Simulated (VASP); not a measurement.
# MgSi (P4/mmm) in VASP: a series of runs, part 2 of 2

VASP 6.6.1.

### Step 4. Single point, HSE(alpha, omega)

POSCAR reads:

```
MgSi
1.0
    2.9083940000      0.0000000000      0.0000000000
    0.0000000000      2.9083940000      0.0000000000
    0.0000000000      0.0000000000      4.1034270000
Si Mg
1 1
Direct
    0.5000000000      0.5000000000      0.5000000000
    0.0000000000      0.0000000000      0.0000000000
```

INCAR.step1 reads:

```
PREC = Accurate
ENCUT = 520
EDIFF = 1E-5
ISMEAR = -1
SIGMA = 0.05
LREAL = False
LASPH = True
NELM = 60
ALGO = Normal
ISIF = 2
LWAVE = True
LCHARG = False
NBANDS = 10
GGA = PE
```

INCAR.step2 reads:

```
PREC = Accurate
ENCUT = 520
EDIFF = 1E-7
ISMEAR = -1
SIGMA = 0.05
LREAL = False
LASPH = True
NELM = 60
ALGO = Normal
ISIF = 2
LWAVE = False
LCHARG = False
GGA = PE
LHFCALC = True
HFSCREEN = 0.2
AEXX = 0.15
PRECFOCK = Fast
NBANDS = 10
ISTART = 1
```

KPOINTS reads:

```
regular mesh
0
Gamma
  5 5 4
```

Potentials or basis: VASP PAW PBE potentials, release 64 (Si, Mg).

Run with:

```bash
> cat potpaw_PBE.64/Si/POTCAR potpaw_PBE.64/Mg/POTCAR > POTCAR
> cp INCAR.step1 INCAR
> mpirun -np 1 vasp_std > vasp.out
> cp INCAR.step2 INCAR
> mpirun -np 1 vasp_std > vasp.out
```

OUTCAR:

```text
PREC = Accurate
   ENCUT = 520
   EDIFF = 1E-7
   ISMEAR = -1
   LREAL = False
   LASPH = True
   NELM = 60
   ISIF = 2
   GGA = PE
   LHFCALC = True
   HFSCREEN = 0.2
   AEXX = 0.15
   PRECFOCK = Fast
   ISTART = 1

 ion  position               nearest neighbor table
   1  0.500  0.500  0.500-   2 2.90   2 2.90   2 2.90   2 2.90   2 2.90   2 2.90   2 2.90   2 2.90

   2  0.000  0.000  0.000-   1 2.90   1 2.90   1 2.90   1 2.90   1 2.90   1 2.90   1 2.90   1 2.90

  LATTYP: Found a simple tetragonal cell.
 ALAT       =     2.9083940000
 C/A-ratio  =     1.4108910278

  Lattice vectors:

 A1 = (   2.9083940000,   0.0000000000,   0.0000000000)
 A2 = (   0.0000000000,   2.9083940000,   0.0000000000)
 A3 = (   0.0000000000,   0.0000000000,   4.1034270000)

Analysis of symmetry for initial positions (statically):
=====================================================================
 Subroutine PRICEL returns:
 Original cell was already a primitive cell.

 Routine SETGRP: Setting up the symmetry group for a
 simple tetragonal supercell.

 Subroutine GETGRP returns: Found 16 space group operations
 (whereof 16 operations were pure point group operations)
 out of a pool of 16 trial point group operations.

The static configuration has the point symmetry D_4h.

Analysis of symmetry for dynamics (positions and initial velocities):
=====================================================================
 Subroutine PRICEL returns:
 Original cell was already a primitive cell.

 Routine SETGRP: Setting up the symmetry group for a
 simple tetragonal supercell.

 Subroutine GETGRP returns: Found 16 space group operations
 (whereof 16 operations were pure point group operations)
 out of a pool of 16 trial point group operations.

The dynamic configuration has the point symmetry D_4h.

 Subroutine INISYM returns: Found 16 space group operations
[... 120 lines left out ...]
   NKREDY  =     1    reduce k-point grid by
   NKREDZ  =     1    reduce k-point grid by
   AEXX    =    0.1500 exact exchange contribution
   HFSCREEN=    0.2000 screening length (either q_TF or 0.3 A-1)
   HFSCREENC=   0.2000 screening length for correlation (either q_TF or 0.3 A-1)
   ENCUTFOCK=  -1.0 apply spherical cutoff to Coloumb kernel
   IVDW    =     0    specifies the selected vdW correction
   LEPSILON=     F    determine dielectric tensor
   LRPA    =     F    only Hartree local field effects (RPA)
 non-spin polarized calculation
  energy-cutoff  :      520.00
  volume of cell :       34.71
 maximum number of plane-waves:       952
 NGX is ok and might be reduce to    24
  NGX = 12; NGY = 12; NGZ = 18

 number of electron       6.0000000 magnetization

 Free energy of the ion-electron system (eV)
  ---------------------------------------------------
  ext. energy  EPLUGINS =         0.00000000
  ---------------------------------------------------
  free energy    TOTEN  =        -7.04807010 eV

  energy without entropy =       -7.03885736  energy(sigma->0) =       -7.04346373

 E-fermi :   6.1626     XC(G=0):  -8.8716

 val. band max:        6.0981137483   @ k =   0.2000   0.0000   0.2500
 cond. band min:       6.2635231650   @ k =   0.2000   0.2000   0.2500
 fundamental gap:      0.1654094167
 Fermi energy:         6.1626161935

 k-point     1 :       0.0000    0.0000    0.0000
  band No.  band energies     occupation
      1      -6.0709      2.00000
      2       2.9637      2.00000
      3       5.1522      2.00000
      4      10.8372      0.00000
      5      10.8372      0.00000
      6      11.8639      0.00000
      7      14.9497      0.00000
      8      19.2304      0.00000
      9      19.2304      0.00000
     10      19.6424      0.00000
[... 209 lines left out ...]
 k-point    18 :       0.4000    0.4000    0.5000
  band No.  band energies     occupation
      1       0.3928      2.00000
      2       3.8303      2.00000
      3       3.9377      2.00000
      4       4.8550      2.00000
      5       7.8588      0.00000
      6       8.4050      0.00000
      7       9.3320      0.00000
      8      13.3022      0.00000
      9      19.1376      0.00000
     10      20.2718      0.00000

------------------------ aborting loop because EDIFF is reached ----------------------------------------

  FORCE on cell =-STRESS in cart. coord.  units (eV):
  Direction    XX          YY          ZZ          XY          YZ          ZX
  --------------------------------------------------------------------------------------
  -------------------------------------------------------------------------------------
  Total       -0.4336938     -0.4336938      0.6554080      0.0000000      0.0000000     -0.0000000
  in kB      -20.0189165    -20.0189165     30.2530477      0.0000000      0.0000000     -0.0000000
  external PRESSURE =      -3.2615951 kB  Pullay stress =       0.0000000 kB

 VOLUME and BASIS-vectors are now :
 -----------------------------------------------------------------------------
  energy-cutoff  :      520.00
  volume of cell :       34.71
      direct lattice vectors                 reciprocal lattice vectors
     2.908394000  0.000000000  0.000000000     0.343832369  0.000000000  0.000000000
     0.000000000  2.908394000  0.000000000     0.000000000  0.343832369  0.000000000
     0.000000000  0.000000000  4.103427000     0.000000000  0.000000000  0.243698743

 POSITION                                       TOTAL-FORCE (eV/Angst)
 -----------------------------------------------------------------------------------
      1.45420      1.45420      2.05171         0.000000      0.000000      0.000000
      0.00000      0.00000      0.00000         0.000000      0.000000      0.000000
 -----------------------------------------------------------------------------------
    total drift:                               -0.000001      0.000000     -0.000002

  FREE ENERGIE OF THE ION-ELECTRON SYSTEM (eV)
  ---------------------------------------------------
  free  energy   TOTEN  =        -7.0480701001 eV

  energy  without entropy=       -7.0388573647  energy(sigma->0) =       -7.04346373
```

OUTCAR.step1:

```text
PREC = Accurate
   ENCUT = 520
   EDIFF = 1E-5
   ISMEAR = -1
   LREAL = False
[... 450 lines left out ...]
      1.45420      1.45420      2.05171         0.000000      0.000000      0.000000
      0.00000      0.00000      0.00000         0.000000      0.000000      0.000000
 -----------------------------------------------------------------------------------
    total drift:                               -0.000000     -0.000000     -0.000000

  FREE ENERGIE OF THE ION-ELECTRON SYSTEM (eV)
  ---------------------------------------------------
  free  energy   TOTEN  =        -6.5923651625 eV

  energy  without entropy=       -6.5787870860  energy(sigma->0) =       -6.58557612
```

OSZICAR.step1:

```text
N       E                     dE             d eps       ncg     rms          rms(c)
DAV:   1     0.363951989133E+01    0.36395E+01   -0.24086E+03   376   0.459E+02
DAV:   2    -0.634485677841E+01   -0.99844E+01   -0.96296E+01   452   0.603E+01
DAV:   3    -0.670303634098E+01   -0.35818E+00   -0.35111E+00   446   0.958E+00
DAV:   4    -0.670512687811E+01   -0.20905E-02   -0.20902E-02   446   0.867E-01
DAV:   5    -0.670514080117E+01   -0.13923E-04   -0.13922E-04   446   0.679E-02    0.242E+00
DAV:   6    -0.662207433126E+01    0.83066E-01   -0.99174E-02   402   0.104E+00    0.142E+00
DAV:   7    -0.659433197313E+01    0.27742E-01   -0.57780E-02   410   0.878E-01    0.322E-01
DAV:   8    -0.659242210724E+01    0.19099E-02   -0.28244E-03   410   0.272E-01    0.988E-02
DAV:   9    -0.659237095008E+01    0.51157E-04   -0.12783E-04   430   0.567E-02    0.562E-02
DAV:  10    -0.659236516248E+01    0.57876E-05   -0.11222E-05   310   0.149E-02
   1 F= -.65923652E+01 E0= -.65855761E+01  d E =-.135781E-01
```

Wall time 2.2 min (1 thread of AMD EPYC 7R43 (Zen 3), shared host); peak memory 0.22 GiB.

Results:

| Quantity | Value |
| --- | --- |
| Free energy | -7.0481 eV |
| Pressure | -0.3 GPa |
| Band gap on the k mesh | none (metal or under the smearing width) |

Caveat: the k mesh is coarse (spacing up to 0.43 Å⁻¹), so the values aren't converged, least of all with exact exchange; the PAW data sets were made with another functional, which shifts forces and pressure a little.

### Step 5. The reference run

An earlier run on the cell as given: functional PBE; potentials or basis VASP PAW PBE potentials, release 64 (Si, Mg); cutoff 520 eV; k mesh 9 × 9 × 7; occupations fermi-dirac, width 0.05 eV; no spin polarisation.

- Pressure: -0.1 GPa
- Band gap on the k mesh: none (metal or under the smearing width)

### Step 6. The runs side by side

| level | k mesh | share of exact exchange | grid for exact exchange (PRECFOCK) | mesh quality | gap on the mesh (eV) | pressure (GPa) |
| --- | --- | --- | --- | --- | --- | --- |
| HSE(alpha, omega) | 5 × 5 × 4 | 0.05 | Fast | coarse | none | 0.1 |
| HSE(alpha, omega) | 5 × 5 × 4 | 0.1 | Fast | coarse | none | -0.1 |
| HSE(alpha, omega) | 5 × 5 × 4 | 0.15 | Fast | coarse | none | -0.3 |
| PBE | 9 × 9 × 7 | - | - | not flagged | none | -0.1 |

Alike in all rows: task single point; potentials or basis VASP PAW PBE potentials, release 64 (Si, Mg); no spin polarisation; cell as given; cutoff (eV) 520; smearing fermi-dirac 0.05 eV.

Caveats: some runs use coarse meshes; the PAW data sets were made with another functional, which shifts forces and pressure a little (some runs).

Absolute energies hang on the potentials; compare differences alone.
